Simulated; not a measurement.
Calculated gradients around a point defect for ZnS with Te replacing S

Defect: Te replacing S, neutral cell, 36 atoms; a supercell of ZnS (space group P6_3mc) built from a structure deposited in the COD, with the ions relaxed around the defect (PBE).

Space group P31m (No. 157); a = 6.6026, c = 18.6900 Å, γ = 120.00°.

| site | Wyckoff | site symmetry | x | y | z |
| --- | --- | --- | --- | --- | --- |
| Zn1 | 3c | ..m | 0.6667 | 0.0000 | 0.9989 |
| Zn4 | 3c | ..m | 0.6375 | 0.0000 | 0.5053 |
| Zn7 | 3c | ..m | 0.0000 | 0.3365 | 0.1638 |
| Zn10 | 1a | 3.m | 0.0000 | 0.0000 | 0.6660 |
| Zn11 | 2b | 3.. | 0.3333 | 0.6667 | 0.6715 |
| Zn13 | 1a | 3.m | 0.0000 | 0.0000 | 0.3211 |
| Zn14 | 2b | 3.. | 0.3333 | 0.6667 | 0.3319 |
| Zn16 | 3c | ..m | 0.0000 | 0.3312 | 0.8341 |
| S19 | 3c | ..m | 0.6687 | 0.0000 | 0.1233 |
| S22 | 3c | ..m | 0.6615 | 0.0000 | 0.6292 |
| S25 | 3c | ..m | 0.0000 | 0.3386 | 0.2879 |
| S28 | 1a | 3.m | 0.0000 | 0.0000 | 0.7913 |
| S29 | 2b | 3.. | 0.3333 | 0.6667 | 0.7950 |
| Te | 1a | 3.m | 0.0000 | 0.0000 | 0.4581 |
| S32 | 2b | 3.. | 0.3333 | 0.6667 | 0.4571 |
| S34 | 3c | ..m | 0.0000 | 0.3330 | 0.9583 |

One atom of each set is listed.

The numbers come from a DFT calculation (PBE, plane waves and PAW, scalar-relativistic, 420 eV cutoff, Γ-centred 3×3×1 k-points, Fermi–Dirac smearing 0.01 eV).

C_Q = eQV_zz/h, which is 24.18 MHz for Q = 1 b and V_zz = 10²¹ V/m²; η = (V_xx − V_yy)/V_zz.

Moments used: Q(67Zn) = 122.0 mb; Q(33S) = -69.40 mb. A dash for C_Q marks nuclei without such a moment.

The last gradient column comes from a run on the pure host: its own cell of 12 atoms at the same lattice, PBE, 8×8×2 k-points, ions relaxed with PBE. Small differences can come from the two k-meshes.

Problem. What gradients do the nuclei at and around the defect feel?

Solution. The run is not spin-polarised.

```
site  atoms alike  distance (Å)  to the next image (Å)  V_zz (10²¹ V/m²)     η  C_Q (MHz)  V_zz (η) in the pure host
  Te            1          0.00                   6.60              3.43  0.00          –             S 0.075 (0.00)
 Zn4            3          2.55                   4.30              1.38  0.12       4.07              -0.072 (0.00)
Zn13            1          2.56                   7.08              1.15  0.00       3.41               0.051 (0.00)
 S32            2          3.81                   3.81              2.43  0.00      -4.09               0.075 (0.00)
Zn10            1          3.89                   7.66              0.55  0.00       1.63               0.073 (0.00)
 S25            3          3.89                   5.40             -1.11  0.97       1.86               0.006 (0.00)
 S22            3          3.90                   5.41              0.93  0.64      -1.57                0.16 (0.00)
Zn14            2          4.48                   4.48              0.11  0.00      0.334               0.051 (0.00)
Zn11            2          5.52                   5.52             -0.38  0.00      -1.13               0.073 (0.00)
 Zn7            3          5.93                   7.03              0.41  0.88       1.22               0.073 (0.00)
 S28            1          6.23                   9.08             -0.10  0.00      0.169               0.006 (0.00)
 S19            3          6.63                   7.66              0.27  0.94     -0.458                0.16 (0.00)
 Zn1            3          8.86                   9.64             -0.19  0.61     -0.558              -0.072 (0.00)
 S34            3          9.60                   9.60             -0.38  0.20      0.639               0.075 (0.00)
```

The nearest sites are listed, then the nearest (where missing) and the farthest of each element: 14 of 16 sites, with |V_zz| up to 0.52 on the others.

Against the pure host, among the host's own atoms, the gradient tensor moves most on S32 at 3.81 Å, by 2.36 along its most changed direction (V_zz from 0.075 to 2.43); on S34, the farthest listed (9.60 Å), it moves by 0.44. On Zn4, S22, Zn7 and S19 the largest value lies along another axis than in the host, so the two V_zz can't be compared directly. On Zn11 and S34 the defect's part outweighs the host's, and V_zz turns sign along the same axis.

The impurity has 4 Zn at 2.55–2.56 Å.

The defect repeats with the cell of 36 atoms, so it feels its images. S32, Zn14, Zn11, Zn1 and S34 lie about as near to a second image as to the first, so V_zz and η there (zeros too) aren't those beside a lone defect. The relaxation keeps the site symmetry 3m of the start, so the impurity can move only along its axis; a start off the site could end lower. Without spin–orbit coupling the gradients at and beside Te can be off by some per cent, at some sites by more. Where η is near 1 the sign of V_zz means little.

Of two timed runs behind this (inputs of 12 to 36 atoms), the shorter took 1.7 min of wall time and the longer 2.3 min, on one thread of Arm Neoverse N1 or Intel Xeon Platinum 8488C (Sapphire Rapids). Launch command: `dft run input.yaml --threads 1 --pin off --max-ram 3072MiB --backend cpu --events-out ev --progress --plain --runs-dir out`. The machines were shared, and the program was a development build.
